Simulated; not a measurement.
Kick test of a cell of Cd2SeS

It was relaxed at this level from a Materials Project cell.

Method: DFT PBE, scalar-relativistic, plane waves, PAW. Settings: cutoff 420 eV, Γ-centred mesh 6×6×4 on the computed 4-atom cell, Gaussian smearing of 0.02 eV; no spin polarisation.

The cell below (4 atoms, space group P3m1 (No. 156)) is relaxed within its symmetry.

```cif
data_structure
_symmetry_space_group_name_H-M 'P 1'
_symmetry_Int_Tables_number 1
_cell_length_a 4.2875
_cell_length_b 4.2875
_cell_length_c 6.9969
_cell_angle_alpha 90.000
_cell_angle_beta 90.000
_cell_angle_gamma 120.000
_cell_volume 111.39
loop_
_atom_site_label
_atom_site_type_symbol
_atom_site_fract_x
_atom_site_fract_y
_atom_site_fract_z
_atom_site_occupancy
Cd1 Cd 0.00000 0.00000 0.48918 1
Cd2 Cd 0.33333 0.66667 0.01047 1
Se1 Se 0.33333 0.66667 0.62635 1
S1 S 0.00000 0.00000 0.12199 1
```

For the test a repeat of it with 8 atoms (edges 4.29, 7.00, 7.43 Å) was strained at random (σ = 1.5 % a component), the atoms were moved at random (σ = 0.10 Å), and all was relaxed again on a coarse 4×2×2 mesh (in the run’s order of axes) with 0.10 eV smearing, with no symmetry imposed.

Problem. Does it come back?

Solution. It returns, within 1 meV/atom of the unmoved cell on that mesh and with the same symmetry when read at 0.1 Å (P1 at 0.01 Å, so small strains and shifts remain). So it is stable against the distortions that fit this cell and that this random move excites. Modes that don't fit the cell aren't tested.

Wall time of the runs, where recorded: PBE single point (8 atoms), 6 s; PBE cell relaxation (2 runs, 4 to 8 atoms), 21 to 43 s each. They ran on one thread of Intel Xeon 6975P-C (Granite Rapids). Launch command: `dft run input.yaml --threads 1 --pin off --max-ram 2560MiB --backend cpu --events-out ev --progress --plain --runs-dir out`. This isn't a like-for-like benchmark. The hosts were shared, and the program was a development build.
